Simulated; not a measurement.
Clean, relaxed (001) surface of Si2W, space group I4/mmm (No. 139) (top face towards +c; atoms held fixed, by place in the list: 1, 2, 3):

```xyz
6
Lattice="3.2025 0.0000 0.0000 0.0000 3.2025 0.0000 0.0000 0.0000 23.4949" Properties=species:S:1:pos:R:3 pbc="T T T"
Si    0.0000    0.0000    8.5000
W     1.6012    1.6012    9.7935
Si    0.0000    0.0000   11.0870
Si    1.6012    1.6012   12.3506
W     0.0000    0.0000   13.6362
Si    1.6012    1.6012   14.8932
```

Method: DFT PBEsol, scalar-relativistic, plane waves, PAW. Plane waves to 420 eV, a k mesh through Γ of 9×9×1 on the computed 6-atom cell and Gaussian smearing (0.10 eV); no spin polarisation. The cell repeats along c with a dipole correction in the vacuum.

E_ads counts from the clean slab and the free adsorbate (spin-polarised where it has unpaired electrons); negative means bound. With the adsorbate the cell is lengthened along c to keep the vacuum.

Q: CO is put at the top (Si) at (0.50, 0.50) site, one adsorbate per 10.3 Å². What structure does it relax to?

A: E_ads = -0.96 eV. Contacts: C–Si 1.83 Å. Bonds within the adsorbate: C–O 1.16 Å.

```
CELL_PARAMETERS angstrom
3.20250 0.00000 0.00000
0.00000 3.20250 0.00000
0.00000 0.00000 26.64489
ATOMIC_POSITIONS crystal
Si 0.00000 0.00000 0.31901
W 0.50000 0.50000 0.36756
Si 0.00000 0.00000 0.41610
Si 0.50000 0.50000 0.46277
W 0.00000 0.00000 0.51299
Si 0.50000 0.50000 0.55889
C 0.50000 0.50000 0.62768
O 0.50000 0.50000 0.67111
```

Each end is the local minimum or symmetric point that its start leads to. The slab is only 6.5 Å thick, so the energies aren't converged with thickness.

Wall times, where recorded: PBEsol relaxation (5 runs, 2 to 8 atoms), 24 s to 4.6 min each; PBEsol cell relaxation (3 atoms), 1.7 min. They ran on one thread of various AMD EPYC and Intel Xeon processors (where recorded). Launch command of the longest: `dft run input.yaml --threads 1 --pin off --max-ram 2560MiB --backend cpu --events-out ev --progress --plain --runs-dir out`. This isn't a like-for-like benchmark. Some hosts were shared, and the program was a development build.
